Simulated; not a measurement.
## Ta2O5: field gradients at two levels of theory

Cell: a COD entry, ions relaxed with PBE at fixed cell.

Space group Pccm (No. 49); a = 3.6770, b = 6.2170, c = 7.7940 Å.

| site | Wyckoff | site symmetry | x | y | z |
| --- | --- | --- | --- | --- | --- |
| Ta1 | 2b | ..2/m | 0.5000 | 0.5000 | 0.5000 |
| Ta3 | 2a | ..2/m | 0.0000 | 0.0000 | 0.5000 |
| O5 | 4q | ..m | 0.9986 | 0.6780 | 0.5000 |
| O9 | 2h | 222 | 0.5000 | 0.5000 | 0.7500 |
| O11 | 2d | ..2/m | 0.5000 | 0.0000 | 0.5000 |
| O13 | 2e | 222 | 0.0000 | 0.0000 | 0.7500 |

One atom of each set is listed.

First run. Level of theory: DFT, PBE, plane waves and PAW, scalar-relativistic, 420 eV cutoff, Γ-centred 7×4×3 k-points, Fermi–Dirac smearing 0.02 eV.

```
site  V_zz (10²¹ V/m²)     η
 Ta1              72.4  0.74
 Ta3              47.9  0.96
  O5              6.30  0.53
  O9             -2.66  0.76
 O11              6.99  0.05
 O13             -2.36  0.22
```

Second run. The same atoms and settings, except that the functional is LDA.

Task: Given the first result, estimate the second.

Result: 

```csv
site,V_zz,η,change of V_zz
Ta1,72.9,0.77,+0.52
Ta3,48.9,0.95,+1.03
O5,6.14,0.48,-0.16
O9,2.53,0.88,–
O11,7.24,0.13,+0.25
O13,-2.14,0.54,+0.22
```

The largest change of V_zz along a kept axis is on Ta3, from 47.9 to 48.9. In per cent, |V_zz| changes by +1 to +2 on Ta, -9 to +4 on O (all sites that start above 0.5, bar those whose gradient vanishes or changes sign or whose main axis turns by over 40°). Where |V_zz| stays above 0.1 and the axes keep their order, η moves most on O13, from 0.22 to 0.54. On O9 the largest principal value lies along another axis in the second run, so the two V_zz can't be compared directly.

This high-symmetry form of Ta2O5 is unstable when cold, to bending of the straight metal–oxygen–metal chains of this idealised model. The symmetry of the cell holds that distortion back, wholly or in part, and it would change the field gradients, the more the larger the distortion. Without spin–orbit coupling the gradients at and beside Ta can be off by some per cent, at some sites by more.
For the first run: At this cell the PBE pressure is 8 GPa (principal stresses up to 16 GPa in size), so it isn't the equilibrium cell of PBE. The entry's cell may itself be off. With these PAW files V_zz is typically within 2 to 3 % of all-electron values, but misses above 10 % occur on Ta. With a gap of 0.4 eV on this mesh, the gradients can still move by some per cent as the k-mesh gets denser.
For the second run: At this cell the LDA pressure is -2.8 GPa (principal stresses up to 12 GPa in size), so it isn't the equilibrium cell of LDA. With a gap of 0.3 eV on this mesh, the gradients can still move by some per cent as the k-mesh gets denser.

Run times: of two timed runs behind this (inputs of 14 atoms), the shorter needed 8.3 s of wall time and the longer 17 s, on 4 threads of Arm Neoverse V1. Launch command: `dft run input.yaml --threads 4 --pin off --max-ram 8192MiB --backend cpu --events-out ev --progress --plain --runs-dir out`. The hosts were shared, so the times are rough. The program was a development build.
